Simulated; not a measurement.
A crystal relaxed with r2SCAN in a plane-wave code has space group R-3m:H (No. 166) and a = 2.860 Å, c = 18.423 Å.

```
atom  site       x       y       z
  Xx    3b  0.6667  0.3333  0.8333
  Ag    3a  0.0000  0.0000  0.0000
   O    6c  0.0000  0.0000  0.8852
```

With r2SCAN the valence top lies at k = (-0.214, 0.198, 0.495) and the conduction bottom at k = (0.089, 0.404, 0.404), 1.07 eV higher; the smallest vertical gap, at k = (0.100, 0.400, 0.400), is 1.31 eV. The PBE gap is indirect, 0.37 eV (T–H₂ (0.90 of the way from T) to k = (0.100, 0.400, 0.400)), below the direct gap of 0.53 eV at k = (0.100, 0.400, 0.400). With LDA the valence top lies at k = (-0.214, 0.198, 0.495) and the conduction bottom at k = (0.089, 0.404, 0.404), 0.17 eV higher; the smallest vertical gap, at k = (0.100, 0.400, 0.400), is 0.33 eV. Meshes: r2SCAN 10×10×10, PBE 10×10×10, LDA 10×10×10.

Problem. Which element is Xx?
A. Ir
B. Co
C. Rh

Solution. B. Xx is Co: CoAgO2 (R-3m) from a database structure. Co has 6 O at 1.91 Å; Ag has 2 O at 2.12 Å; O has 3 Co at 1.91 Å and 1 Ag at 2.12 Å.

The values are computed, spin-unpolarised, and not measurements.

Spin-orbit coupling is left out.

Where an edge lies off the special points, it is a point of the mesh or the k point where a search put PBE's edge or least direct gap, reused for the other functionals, whose own edges may lie a little apart; PBE's own value is read along its path and can be a few hundredths of an eV high.

Coordinates of k points refer to the reciprocal vectors of the primitive cell of the runs.

Wall-clock times with 4 atoms in the input: PBE band structure, 5.8 s; LDA single point, 6.3 s; r2SCAN single point, 11 s; PBE relaxation, 21 s; r2SCAN relaxation, 45 s. They ran on 2 threads of Arm Neoverse V2. Launch command: `dft run input.yaml --threads 2 --pin off --max-ram 2211MiB --backend cpu --events-out ev --progress --plain --runs-dir out`. This isn't a like-for-like benchmark. The hosts were shared with other jobs. The program was a development build.
